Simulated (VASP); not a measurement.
# RbIO3 (R3m) in VASP: a series of runs, part 2 of 2

VASP 6.6.1. Earlier steps stand in the parts before.

## Step 3: Band structure, PBEsol+D3

run.py

```python
from ase.calculators.vasp import Vasp
from ase.dft.bandgap import bandgap
from ase.io import read

atoms = read('RbIO3.cif')
calc = Vasp(
    directory='calc',
    xc='pbesol',
    pp='PBE',
    setups='materialsproject',
    prec='Accurate',
    encut=520,
    ediff=1e-07,
    ismear=-1,
    sigma=0.1,
    lreal=False,
    lasph=True,
    nelm=100,
    algo='Fast',
    isif=2,
    lwave=False,
    lcharg=True,
    ivdw=11,
    kpts=[6, 6, 6],
    gamma=False,
    nbands=25,
)
atoms.calc = calc

print('energy (eV):', atoms.get_potential_energy())
print('free energy (eV):', atoms.get_potential_energy(force_consistent=True))
efermi = calc.get_fermi_level()
print('Fermi level (eV):', efermi)
path = atoms.cell.bandpath(npoints=40, eps=1e-4)
print('path:', path.path)
calc.set(kpts=path.kpts, reciprocal=True, icharg=11, isym=0, lcharg=False)
calc.calculate(atoms)
print('gap on the path (eV):', bandgap(calc, efermi=efermi)[0])
print('direct gap on the path (eV):', bandgap(calc, efermi=efermi, direct=True)[0])
```

RbIO3.cif

```cif
data_RbIO3
_cell_length_a 4.51932358
_cell_length_b 4.51932358
_cell_length_c 4.51932358
_cell_angle_alpha 89.71651393
_cell_angle_beta 89.71651393
_cell_angle_gamma 89.71651393
_space_group_name_H-M_alt 'P1'
_space_group_name_Hall 'P 1'
_space_group_IT_number 1
loop_
_space_group_symop_operation_xyz
'x,y,z'
loop_
_atom_site_label
_atom_site_type_symbol
_atom_site_symmetry_multiplicity
_atom_site_Wyckoff_symbol
_atom_site_fract_x
_atom_site_fract_y
_atom_site_fract_z
_atom_site_occupancy
I1 I 1 a 0.0010502000 0.0010502000 0.0010502000 1
Rb1 Rb 1 a 0.5156429500 0.5156429500 0.5156429500 1
O1 O 1 a 0.6019416700 0.0365325900 0.0365325900 1
O2 O 1 a 0.0365325900 0.0365325900 0.6019416700 1
O3 O 1 a 0.0365325900 0.6019416700 0.0365325900 1
```

Potentials or basis: VASP PAW PBE potentials, release 64 (I, Rb_sv, O).

Run with:

```bash
$ python run.py
```

The log of the run:

```text
energy (eV): -24.20742254
free energy (eV): -24.20742258
Fermi level (eV): 3.07064264
path: GLB1,BZGX,QFP1Z,LP
gap on the path (eV): 2.7534
direct gap on the path (eV): 2.7534
```

OUTCAR:

```text
ENCUT = 520.000000
   EDIFF = 1.00e-07
   GGA = PS
   PREC = Accurate
   ICHARG = 11
   ISIF = 2
[... 859 lines left out ...]
      2.72200      0.16591      0.16510         1.774464     -0.448267     -0.396828
      0.17938      0.17849      2.72030        -0.024813     -0.107062      0.004421
      0.17938      2.72115      0.16510        -0.137124      0.101795     -0.170073
 -----------------------------------------------------------------------------------
    total drift:                                0.157173     -0.082680     -0.089125

  FREE ENERGIE OF THE ION-ELECTRON SYSTEM (eV)
  ---------------------------------------------------
  free  energy   TOTEN  =       -23.0403286948 eV

  energy  without entropy=      -23.0403270903  energy(sigma->0) =      -23.04032789
```

INCAR:

```text
ENCUT = 520.000000
SIGMA = 0.100000
EDIFF = 1.00e-07
ALGO = Fast
GGA = PS
PREC = Accurate
ICHARG = 11
ISIF = 2
ISMEAR = -1
ISYM = 0
NBANDS = 25
NELM = 100
IVDW = 11
LASPH = .TRUE.
LCHARG = .FALSE.
LWAVE = .FALSE.
LREAL = .FALSE.
```

It took 100 s on 1 thread of Intel Xeon Platinum 8559C (Emerald Rapids), shared host; peak memory 0.25 GiB.

Results:

- Band gap along the path: 2.75 eV, direct
- Dispersion energy per atom: -0.155 eV

Levels at the corners of the path, in eV from the Fermi level:
```csv
point,band 13,band 14,band 15,band 16,band 17,band 18,band 19,band 20,band 21,band 22
Γ,-3.00,-2.70,-2.70,-2.69,-2.54,3.96,5.40,5.40,5.78,5.78
L,-3.29,-2.87,-2.81,-2.56,-2.48,2.79,4.94,5.19,6.16,6.53
B1,-3.81,-2.42,-2.42,-2.01,-1.45,1.31,1.31,2.76,7.45,8.04
B,-3.81,-2.42,-2.42,-2.01,-1.45,1.31,1.31,2.76,7.45,8.04
Z,-3.81,-2.42,-2.42,-2.01,-1.45,1.31,1.31,2.76,7.45,8.04
Γ,-3.00,-2.70,-2.70,-2.69,-2.54,3.96,5.40,5.40,5.78,5.78
X,-3.61,-2.78,-2.77,-2.14,-1.92,1.96,2.64,4.75,6.85,7.01
Q,-3.61,-2.78,-2.77,-2.14,-1.92,1.96,2.64,4.75,6.85,7.01
F,-3.61,-2.78,-2.77,-2.14,-1.92,1.96,2.64,4.75,6.85,7.01
P1,-3.81,-2.42,-2.42,-2.01,-1.45,1.31,1.31,2.76,7.45,8.04
Z,-3.81,-2.42,-2.42,-2.01,-1.45,1.31,1.31,2.76,7.45,8.04
L,-3.29,-2.87,-2.81,-2.56,-2.48,2.79,4.94,5.19,6.16,6.53
P,-3.81,-2.42,-2.42,-2.01,-1.45,1.31,1.31,2.76,7.45,8.04
```

Caveat: the log is that of the step along the path at fixed density, whose energy, stress, charges and moments have no meaning; spin-orbit coupling is left out, which moves the levels of the heavy elements.

## Step 4: Born charges and dielectric tensor, PBE+TS-HI

INCAR

```
SYSTEM = RbIO3
ALGO = Normal ; EDIFF = 1E-8
ENCUT = 500 ; GGA = PE
ISIF = 2 ; ISMEAR = -1
IVDW = 21 ; LASPH = .True.
LCHARG = .False. ; LEPSILON = .True.
LREAL = .False. ; LWAVE = .False.
NELM = 100 ; PREC = Accurate
SIGMA = 0.05
```

KPOINTS

```
k-points
0
Gamma
  6 6 6
  0 0 0
```

POSCAR

```
RbIO3
1.0
    3.1877289266      1.8404361539      2.6221107206
   -3.1877289266      1.8404361539      2.6221107206
    0.0000000000     -3.6808723078      2.6221107206
I Rb O
1 1 3
Direct
    0.0010502000      0.0010502000      0.0010502000
    0.5156429500      0.5156429500      0.5156429500
    0.6019416700      0.0365325900      0.0365325900
    0.0365325900      0.0365325900      0.6019416700
    0.0365325900      0.6019416700      0.0365325900
```

Potentials or basis: VASP PAW PBE potentials, release 64 (I, Rb_pv, O).

Run with:

```bash
$ cat potpaw_PBE.64/I/POTCAR potpaw_PBE.64/Rb_pv/POTCAR potpaw_PBE.64/O/POTCAR > POTCAR
$ mpirun -np 1 vasp_std > vasp.out
```

OUTCAR:

```text
SYSTEM = RbIO3
   EDIFF = 1E-8
   ENCUT = 500
   GGA = PE
   ISIF = 2
   ISMEAR = -1
   IVDW = 21
   LASPH = .True.
   LEPSILON = .True.
   LREAL = .False.
   NELM = 100
   PREC = Accurate
  IVDW =  21

 ion  position               nearest neighbor table
   1  0.001  0.001  0.001-   3 1.82   5 1.82   4 1.82   5 2.73   3 2.73   4 2.73   2 3.82   2 3.87
                             2 3.87   2 3.87   2 3.95   2 3.95   2 3.95   2 4.05
   2  0.516  0.516  0.516-   3 3.09   5 3.09   4 3.09   4 3.21   4 3.21   5 3.21   3 3.21   5 3.21
                             3 3.21   3 3.36   5 3.36   4 3.36   1 3.82   1 3.87   1 3.87   1 3.87
   3  0.602  0.037  0.037-   1 1.82   1 2.73   2 3.09   2 3.21   2 3.21   2 3.36
   4  0.037  0.037  0.602-   1 1.82   1 2.73   2 3.09   2 3.21   2 3.21   2 3.36
   5  0.037  0.602  0.037-   1 1.82   1 2.73   2 3.09   2 3.21   2 3.21   2 3.36

  LATTYP: Found a trigonal (rhomboedric) cell.
 ALAT       =     4.5193235752
 COS(alpha) =     0.0049477451

  Lattice vectors:

 A1 = (   3.1877289266,   1.8404361539,   2.6221107206)
 A2 = (  -3.1877289266,   1.8404361539,   2.6221107206)
 A3 = (   0.0000000000,  -3.6808723078,   2.6221107206)

Analysis of symmetry for initial positions (statically):
=====================================================================
 Subroutine PRICEL returns:
 Original cell was already a primitive cell.

 Routine SETGRP: Setting up the symmetry group for a
[... 824 lines left out ...]
    -0.41429  0.00000 -0.00000           (  0.25529  0.00000 -0.00000)
     0.00000 -0.41429 -0.00000           (  0.00000  0.25529  0.00000)
    -0.00000 -0.00000 -0.42739           ( -0.00000  0.00000  0.22133)

 PIEZOELECTRIC TENSOR FIELD DIRECTION 3  (C/m^2)
 -----------------------------------------------------------------------------
    -0.07191  0.00000 -0.00000
     0.00000 -0.07191 -0.00000
    -0.00000 -0.00000 -0.07419

 MACROSCOPIC STATIC DIELECTRIC TENSOR (including local field effects in DFT)
 ------------------------------------------------------
           3.775075     0.000000     0.000000
           0.000000     3.775075     0.000000
           0.000000     0.000000     3.236566
 ------------------------------------------------------

 PIEZOELECTRIC TENSOR (including local field effects)  for field in x, y, z        (e  Angst)
          XX          YY          ZZ          XY          YZ          ZX
  --------------------------------------------------------------------------------
  x     0.00000     0.00000     0.00000     0.78091     0.00000     0.91490
  y     0.78091    -0.78091    -0.00000     0.00000     0.91493     0.00000
  z    -0.41429    -0.41429    -0.42739     0.00000     0.00000     0.00000

 PIEZOELECTRIC TENSOR (including local field effects)  for field in x, y, z        (C/m^2)
          XX          YY          ZZ          XY          YZ          ZX
  --------------------------------------------------------------------------------
  x     0.00000     0.00000     0.00000     0.13555     0.00000     0.15881
  y     0.13555    -0.13555    -0.00000     0.00000     0.15882     0.00000
  z    -0.07191    -0.07191    -0.07419     0.00000     0.00000     0.00000

 BORN EFFECTIVE CHARGES (including local field effects) (in |e|, cummulative output)
 ---------------------------------------------------------------------------------
 ion    1
    1     4.10168     0.00000     0.00000
    2     0.00000     4.10168     0.00000
    3     0.00000     0.00000     2.80344
 ion    2
    1     1.28979     0.00000     0.00000
    2     0.00000     1.28979     0.00000
    3     0.00000     0.00000     1.24450
 ion    3
    1    -2.20924    -0.71375    -0.98186
    2    -0.71375    -1.38508    -0.56687
    3    -0.38100    -0.21997    -1.34931
 ion    4
    1    -0.97300     0.00000     0.00000
    2     0.00000    -2.62132     1.13375
    3     0.00000     0.43994    -1.34931
 ion    5
    1    -2.20924     0.71375     0.98186
    2     0.71375    -1.38508    -0.56687
    3     0.38100    -0.21997    -1.34931
```

stdout:

```text
POSCAR found type information on POSCAR I RbO
 POSCAR found :  3 types and       5 ions
 scaLAPACK will be used
 LDA part: xc-table for (Slater+PW92), standard interpolation
 POSCAR, INCAR and KPOINTS ok, starting setup
 FFT: planning ... GRIDC
 FFT: planning ... GRID_SOFT
 FFT: planning ... GRID
 WAVECAR not read
[... 120 lines left out ...]
 atom:           2   1.10899530677749       1.763462889026179E-005
 atom:           3  -1.22497725429724      -4.329137275504991E-005
 atom:           4  -1.22497725430350      -4.329137275282946E-005
 atom:           5  -1.22497725429725      -4.329137276504191E-005
 H-I iteration:          20
 atom:           1   2.56601124309110       7.478697060925299E-005
 atom:           2   1.10900705652449       1.174974699935660E-005
 atom:           3  -1.22500609986978      -2.884557253701736E-005
 atom:           4  -1.22500609987604      -2.884557253679532E-005
 atom:           5  -1.22500609986978      -2.884557253479691E-005
 H-I iteration:          21
 atom:
```

Wall time 11 min (1 thread of Intel Xeon Platinum 8559C (Emerald Rapids), shared host); peak memory 0.57 GiB.

What came out:

```
Band gap on the k mesh                  : 2.82 eV, direct
Hirshfeld charges                       : I +0.78; Rb +0.22; O -0.33 e
Electronic dielectric tensor (diagonal) : 3.78, 3.78, 3.24
Born charges (mean of the diagonal)     : I +3.67; Rb +1.27; O -1.65 e
Dispersion energy per atom              : -0.138 eV
```

Electronic dielectric tensor:
```
3.78 0.00 0.00
0.00 3.78 0.00
0.00 0.00 3.24
```

Born effective charge tensors (e):
atom 1, I
```
4.10 0.00 0.00
0.00 4.10 0.00
0.00 0.00 2.80
```
atom 2, Rb
```
1.29 0.00 0.00
0.00 1.29 0.00
0.00 0.00 1.24
```
atom 3, O
```
-2.21 -0.71 -0.98
-0.71 -1.39 -0.57
-0.38 -0.22 -1.35
```
atom 4, O
```
-0.97  0.00  0.00
 0.00 -2.62  1.13
 0.00  0.44 -1.35
```
atom 5, O
```
-2.21  0.71  0.98
 0.71 -1.39 -0.57
 0.38 -0.22 -1.35
```

Caveat: spin-orbit coupling is left out, which moves the levels of the heavy elements.

## Step 5: The runs side by side

| task | level | potentials or basis | cutoff (eV) | smearing | monkhorst-Pack mesh | other keys | gap on the mesh (eV) |
| --- | --- | --- | --- | --- | --- | --- | --- |
| band structure | PBE+dDsC | VASP PAW PBE potentials, release 64 (I, Rb_sv, O) | 520 | fermi-dirac 0.05 eV | - | EDIFF = 1e-05; NBANDS = 41 | 2.82 |
| band structure | PBEsol+D3 | VASP PAW PBE potentials, release 64 (I, Rb_sv, O) | 520 | fermi-dirac 0.1 eV | yes | shifted = yes | - |
| Born charges and dielectric tensor | PBE+TS-HI | VASP PAW PBE potentials, release 64 (I, Rb_pv, O) | 500 | fermi-dirac 0.05 eV | - | - | 2.82 |

Alike in all rows: no spin polarisation; cell as given; k mesh 6 × 6 × 6.

Caveats: spin-orbit coupling is left out, which moves the levels of the heavy elements.

Absolute energies hang on the potentials; compare differences alone.
